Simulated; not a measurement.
**Strain response of HfOs**

Computed with DFT PBEsol, scalar-relativistic, plane waves, PAW. (420 eV cutoff, 16×16×16 k-mesh, Gaussian smearing of 0.10 eV, no spin polarisation)

The relaxed crystal:

```yaml
crystal:
  lattice:
    - [3.22415, 0.00000, 0.00000]
    - [0.00000, 3.22415, 0.00000]
    - [0.00000, 0.00000, 3.22415]
  atoms:
    - { symbol: Hf, position: [0.00000, 0.00000, 0.00000] }
    - { symbol: Os, position: [0.50000, 0.50000, 0.50000] }
```

Deformation: biaxial strain in the a-b plane, with the length and tilt of c and the atoms relaxed, all within the symmetry that the strain leaves. Energies are extrapolated to zero smearing. Stress is positive in compression, on the Cartesian axes of the cell above.

Spin–orbit coupling is left out, which can shift energies with elements as heavy as these.

```csv
strain (%),ΔE (meV/atom),a (Å),b (Å),c (Å),σxx (GPa),σyy (GPa),σzz (GPa)
-4.5,104.6,3.079,3.079,3.361,20.87,20.87,0.00
-3.0,47.5,3.127,3.127,3.297,15.29,15.29,-0.01
-1.5,?,3.176,3.176,?,?,?,?
+0.0,0.0,3.224,3.224,3.224,0.06,0.06,0.06
+1.5,?,3.273,3.273,?,?,?,?
+3.0,43.4,3.321,3.321,3.167,-13.34,-13.34,0.00
+4.5,95.3,3.369,3.369,3.142,-19.05,-19.05,-0.01
```

**Question.** Fill in the row at -1.5 %.

**Answer.** ΔE 11.8 meV/atom; c 3.258 Å; σxx 7.53 GPa; σyy 7.53 GPa; σzz -0.01 GPa.

**Question.** Fill in the row at +1.5 %.

**Answer.** ΔE 11.1 meV/atom; c 3.195 Å; σxx -6.97 GPa; σyy -6.97 GPa; σzz 0.00 GPa.

Wall time of the runs with 2 atoms in the input, where recorded: PBEsol single point, 8.9 s; PBEsol cell relaxation (6 runs), 81 s to 2.3 min each. They ran on one thread of Arm Neoverse V1. Launch command: `dft run input.yaml --threads 1 --pin off --max-ram 2560MiB --backend cpu --events-out ev --progress --plain --runs-dir out`. The times give a sense of scale, and aren't a controlled comparison. The hosts were shared, and the program was a development build.
